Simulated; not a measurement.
# CuPt: one contact scaled

How do energy and force answer when the Cu1–Pt2 bond of CuPt is squeezed or stretched? Methods of the runs shown: LAPW and norm-conserving. Companion runs by PAW are cited. Its runs: the reference run (LAPW); shortest bond scaled by 1 (norm-conserving); shortest bond scaled by 0.94 (LAPW).

Program: an electronic-structure code. Level of theory: DFT PBE, with the methods named in each step. These are calculated values, not measurements.

4 further runs of the same task are left out: 3 that didn't finish, 1 set aside as unsound or not needed. Runs told in other sessions of the task aren't counted.

### Step 1. The starting structure

Symmetry: R-3m, No. 166, trigonal system. Conventional cell: a = 2.725 Å, b = 2.725 Å, c = 12.733 Å, α = 90.00°, β = 90.00°, γ = 120.00°. Around Cu (site symmetry -3m) lie 6 Pt at 2.64 Å and 6 Cu at 2.72 Å. Around Pt (site symmetry -3m) lie 6 Cu at 2.64 Å and 6 Pt at 2.72 Å.

As a file:

```cif
data_structure
_symmetry_space_group_name_H-M 'R-3m:H'
_symmetry_Int_Tables_number 166
_cell_length_a 2.7246
_cell_length_b 2.7246
_cell_length_c 12.7334
_cell_angle_alpha 90.000
_cell_angle_beta 90.000
_cell_angle_gamma 120.000
_cell_volume 81.86
loop_
_atom_site_label
_atom_site_type_symbol
_atom_site_symmetry_multiplicity
_atom_site_Wyckoff_symbol
_atom_site_fract_x
_atom_site_fract_y
_atom_site_fract_z
_atom_site_occupancy
Cu1 Cu 3 a 0.00000 0.00000 0.00000 1
Pt1 Pt 3 b 0.66667 0.33333 0.83333 1
```

The file gives the conventional cell by its symmetry; the runs use the cell typed in the input.

Atoms are numbered in the order of the input: Cu1, Pt2.

### Step 2. The bond as given, LAPW

File input.yaml:

```yaml
crystal:
  lattice:
    - [1.3622969706, 0.7865225227, 4.24445499]
    - [-1.3622969706, 0.7865225227, 4.24445499]
    - [0.0, -1.5730450454, 4.24445499]
  atoms:
    - { symbol: Cu, position: [0.0, 0.0, 0.0] }
    - { symbol: Pt, position: [0.5, 0.5, 0.5] }
kpoints:
  mp_grid: { grid: [13, 13, 13] }
scf:
  occupations: { method: fermi_dirac, width: 0.05 }
hamiltonian:
  xc: pbe
  pseudopotentials: { kind: all_electron, lapw: { basis_error: 0.001 } }
output:
  forces: true
  stress: true
  eigenvalues: true
  populations: true
```

On the command line:

```console
$ dft run input.yaml --threads 1 --pin off --max-ram 2048MiB --backend cpu --events-out ev --progress --plain --runs-dir out
```

Log, shortened:

```text
Cu: projections on atomic orbitals take those of the free atom 1s2 2s2 2p6 3s2 3p6 3d10 4s1, of charge +0.00 (hamiltonian.pseudopotentials.projection_atoms)
Pt: projections on atomic orbitals take those of the free atom 1s2 2s2 2p6 3s2 3p6 3d10 4s2 4p6 4d10 4f14 5s2 5p6 5d9 6s1, of charge +0.00 (hamiltonian.pseudopotentials.projection_atoms)
LAPW: plane waves up to 8.688 Å⁻¹, error target 1.0e-3 eV per atom; small_component_spin mean_spin; Cu in spheres of 1.291 Å, 19 of its electrons in bands, Dirac shells []; Pt in spheres of 1.350 Å, 42 of its electrons in bands, Dirac shells []
[...]
Pseudopotentials: kind: all_electron
Pseudopotential: Cu, LAPW, valence charge 19, Koelling and Harmon's equation, gaussian nucleus
Pseudopotential: Pt, LAPW, valence charge 42, Koelling and Harmon's equation, gaussian nucleus
Functional definition: PBE
[...]
Crystal: 2 atoms, lattice volume = 27.287 Å³
Basis set: ecut = 287.59867998947584 eV, 299 PW (Γ), FFT grids on a1−a3, a2−a3, a3, exchange–correlation at level 2
Bands: 37, of which v1, the nominal top of the filled ones, is band 31 counted from 1 (30 counted from 0)
Symmetry: 12 space group operations
Space group: R-3m (ITA 166), of the structure as read, at distance tolerance 3.0e-5 Å
k-points: 231 of 2197
[...]
SCF iter   1: F=—  HF=-545993.061960 eV  |F-HF|=—  |Δ(HF+E_count)|=         —  Δρ=4.31e-2  dr2=4.44e-1  ethr=7.27e-4  ⟨swp⟩=2.3  Hψ=54628  notcnv=0
[...]
the basis was enlarged: its passes take 310.2 KiB over the memory plan, 1 of 1 planned eigensolver slots
[...]
SCF iter  12: F=-545991.919858 eV  HF=-545991.919858 eV  |F-HF|=1.72e-8  |Δ(HF+E_count)|=   2.04e-7  Δρ=7.90e-6  dr2=2.70e-8  ethr=1.23e-9  ⟨swp⟩=2.0  Hψ=24841  notcnv=0
[...]
SCF converged after 12 iterations
Free energy (F): -545991.919858 eV
[...]
E sigma→0 (E₀):  -545991.914158 eV
Entropy (-TS):   -0.011400 eV (-5.700 meV/atom)
Fermi energy:    22.908979 eV
[...]
--- Forces (eV/Å), atoms counted from 1 ---
  atom   1  Cu    -0.00000000    -0.00000000     0.00000000
  atom   2  Pt     0.00000000     0.00000000     0.00000000
[...]
--- Stress (GPa, compression-positive) ---
        5.270672      -0.000000       0.000000
       -0.000000       5.270672      -0.000000
        0.000000      -0.000000       6.264068
  P = ⅓ Tr σ = 5.6018 GPa (56.018 kbar)
--- Band table (eV; the first three rows and the last of 231) ---
[...]
--- Löwdin populations: 2 sites ---
  site symbol       q [e]
     0     Cu     28.6508
     1     Pt     78.0697
  spilling = 0.002613 (of n_electrons = 107.000000)
```

Run time: 1.7 min. Hardware: 1 thread of Arm Neoverse V1, shared host; peak memory 0.89 GiB.

This run gives: pressure 5.60 GPa; no gap.

### Step 3. Shortest bond scaled by 1, norm-conserving

input.yaml: that of step 2 with these lines changed.

```diff
@@ -14,3 +14,3 @@
   xc: pbe
-  pseudopotentials: { kind: all_electron, lapw: { basis_error: 0.001 } }
+  pseudopotentials: { kind: nc }
 output:
```

On the command line:

```console
$ dft run input.yaml --threads 1 --pin off --max-ram 2048MiB --backend cpu --events-out ev --progress --plain --runs-dir out
```

Log, shortened:

```text
[...]
Pseudopotentials: kind: nc
Pseudopotential: Cu, nc, valence charge 19, recommended cutoff 1251.723767 eV (normal), Cu.nc.paw
Pseudopotential: Pt, nc, valence charge 18, recommended cutoff 1142.878222 eV (normal), Pt.nc.paw
[... 1 set-up line as earlier in the session ...]
[...]
Crystal: 2 atoms, lattice volume = 27.287 Å³
Basis set: ecut = 1251.723767 eV, 2719 PW (Γ), FFT grids on a1−a3, a2−a3, a3, exchange–correlation on 64×64×108 points (8 copies of the dense FFT grid, shifted against one another)
Bands: 23, of which v1, the nominal top of the filled ones, is band 19 counted from 1 (18 counted from 0)
[... 2 set-up lines as earlier in the session ...]
k-points: 231 of 2197
[...]
SCF iter   1: F=—  HF=-8716.075788 eV  |F-HF|=—  |Δ(HF+E_count)|=         —  Δρ=1.42e-1  dr2=7.86e0  ethr=3.10e-3  ⟨swp⟩=5.4  Hψ=21491  notcnv=0
[...]
SCF iter   9: F=-8714.428916 eV  HF=-8714.428916 eV  |F-HF|=1.20e-8  |Δ(HF+E_count)|=   5.17e-8  Δρ=9.39e-6  dr2=2.04e-8  ethr=2.70e-10  ⟨swp⟩=7.0  Hψ=24960  notcnv=0
[...]
SCF converged after 9 iterations
Free energy (F): -8714.428916 eV
[...]
E sigma→0 (E₀):  -8714.423227 eV
Entropy (-TS):   -0.011377 eV (-5.689 meV/atom)
Fermi energy:    20.310425 eV
[...]
--- Forces (eV/Å), atoms counted from 1 ---
  atom   1  Cu    -0.00000000     0.00000000    -0.00000000
  atom   2  Pt     0.00000000    -0.00000000     0.00000000
[...]
--- Stress (GPa, compression-positive) ---
        5.424587      -0.000000       0.000000
       -0.000000       5.424587       0.000000
        0.000000      -0.000000       6.395539
  P = ⅓ Tr σ = 5.7482 GPa (57.482 kbar)
--- Band table (eV; the first three rows and the last of 231) ---
[... band rows left out ...]
[...]
--- Löwdin populations: 2 sites ---
  site symbol       q [e]
     0     Cu     18.6451
     1     Pt     18.0696
  spilling = 0.007711 (of n_electrons = 37.000000)
```

It took 49 s on 1 thread of Arm Neoverse V1, shared host; peak memory 0.6 GiB.

Read from it: pressure 5.75 GPa; no gap.

### Step 4. Shortest bond scaled by 0.94, LAPW

input.yaml: that of step 3 with these lines changed.

```diff
@@ -6,4 +6,4 @@
   atoms:
-    - { symbol: Cu, position: [0.0, 0.0, 0.0] }
-    - { symbol: Pt, position: [0.5, 0.5, 0.5] }
+    - { symbol: Cu, position: [-0.015, -0.015, 0.015] }
+    - { symbol: Pt, position: [0.515, 0.515, 0.485] }
 kpoints:
@@ -14,3 +14,3 @@
   xc: pbe
-  pseudopotentials: { kind: nc }
+  pseudopotentials: { kind: all_electron, lapw: { basis_error: 0.001 } }
 output:
```

On the command line:

```console
$ dft run input.yaml --threads 1 --pin off --max-ram 2048MiB --backend cpu --events-out ev --progress --plain --runs-dir out
```

Log, shortened:

```text
Cu: projections on atomic orbitals take those of the free atom 1s2 2s2 2p6 3s2 3p6 3d10 4s1, of charge +0.00 (hamiltonian.pseudopotentials.projection_atoms)
Pt: projections on atomic orbitals take those of the free atom 1s2 2s2 2p6 3s2 3p6 3d10 4s2 4p6 4d10 4f14 5s2 5p6 5d9 6s1, of charge +0.00 (hamiltonian.pseudopotentials.projection_atoms)
LAPW: plane waves up to 9.347 Å⁻¹, error target 1.0e-3 eV per atom; small_component_spin mean_spin; Cu in spheres of 1.213 Å, 19 of its electrons in bands, Dirac shells []; Pt in spheres of 1.270 Å, 42 of its electrons in bands, Dirac shells []
[...]
[... 4 set-up lines as earlier in the session ...]
[...]
Crystal: 2 atoms, lattice volume = 27.287 Å³
[...]
SCF iter  11: F=-545991.818700 eV  HF=-545991.818700 eV  |F-HF|=8.27e-8  |Δ(HF+E_count)|=   1.41e-7  Δρ=1.14e-5  dr2=4.37e-8  ethr=7.26e-10  ⟨swp⟩=2.0  Hψ=62906  notcnv=0
[...]
SCF converged after 11 iterations
Free energy (F): -545991.818700 eV
[...]
E sigma→0 (E₀):  -545991.813103 eV
Entropy (-TS):   -0.011195 eV (-5.598 meV/atom)
Fermi energy:    22.913474 eV
[...]
--- Forces (eV/Å), atoms counted from 1 ---
  atom   1  Cu     0.00000000     0.26375761     1.43744993
  atom   2  Pt    -0.00000000    -0.26375741    -1.43746882
[...]
--- Stress (GPa, compression-positive) ---
        6.199814      -0.000000       0.000000
       -0.000000       7.717611       1.478631
        0.000000       1.478631      10.123949
  P = ⅓ Tr σ = 8.0138 GPa (80.138 kbar)
--- Band table (eV; the first three rows and the last of 595) ---
[...]
--- Löwdin populations: 2 sites ---
  site symbol       q [e]
     0     Cu     28.6489
     1     Pt     78.0720
  spilling = 0.002608 (of n_electrons = 107.000000)
```

Wall time 8 min (1 thread of Arm Neoverse V1, shared host); peak memory 1.6 GiB.

Read from it: pressure 8.01 GPa; no gap; largest force 1.461 eV/Å.

### Step 5. Side by side

The PAW rows are taken from companion runs at the same settings.

Force along the bond: half the difference of the two atoms' forces, positive where it pushes them apart.

| method | length (Å) | F from the given length (eV/cell) | force along the bond (eV/Å) | pressure (GPa) | largest force (eV/Å) |
| --- | --- | --- | --- | --- | --- |
| LAPW | 2.483 | 0.101 | 1.312 | 8.01 | 1.461 |
| LAPW | 2.642 | 0.000 | 0.000 | 5.60 | 0.000 |
| PAW | 1.691 | 9.437 | 38.188 | 150.59 | 38.375 |
| PAW | 2.166 | 1.142 | 6.017 | 30.02 | 6.346 |
| PAW | 2.325 | 0.440 | 3.096 | 15.69 | 3.364 |
| PAW | 2.483 | 0.101 | 1.311 | 8.03 | 1.461 |
| PAW | 2.642 | 0.000 | 0.000 | 5.62 | 0.000 |
| PAW (cutoff 1000 eV) | 1.691 | – | 38.150 | 150.45 | 38.336 |
| norm-conserving | 2.642 | 0.000 | 0.000 | 5.75 | 0.000 |

### Step 6. Results

| quantity | value |
| --- | --- |
| force along the bond, positive apart, at 2.483 Å (LAPW) | 1.31 eV/Å |
| force along the bond, positive apart, at 2.483 Å (PAW) | 1.31 eV/Å |
| length at zero force (straight line) | 2.64 Å |

At 2.48 Å the force along the bond is 1.31 eV/Å by LAPW, and the energy stands 0.10 eV over the given length. A straight line between 2.48 and 2.64 Å puts zero force near 2.64 Å, a rough figure over so wide a step. There symmetry makes it vanish whatever the lattice constant, so this is no computed equilibrium length. With two atoms in the cell whole sublattices move, so the other contacts between the two sublattices change too; at scales over 1 some of them become the shortest. PAW's force differs from LAPW's by at most 1 meV/Å, at 2.48 Å. Spin-orbit coupling is left out, though the cell holds Pt; in elements this heavy it can shift bands and gaps by tenths of an eV.
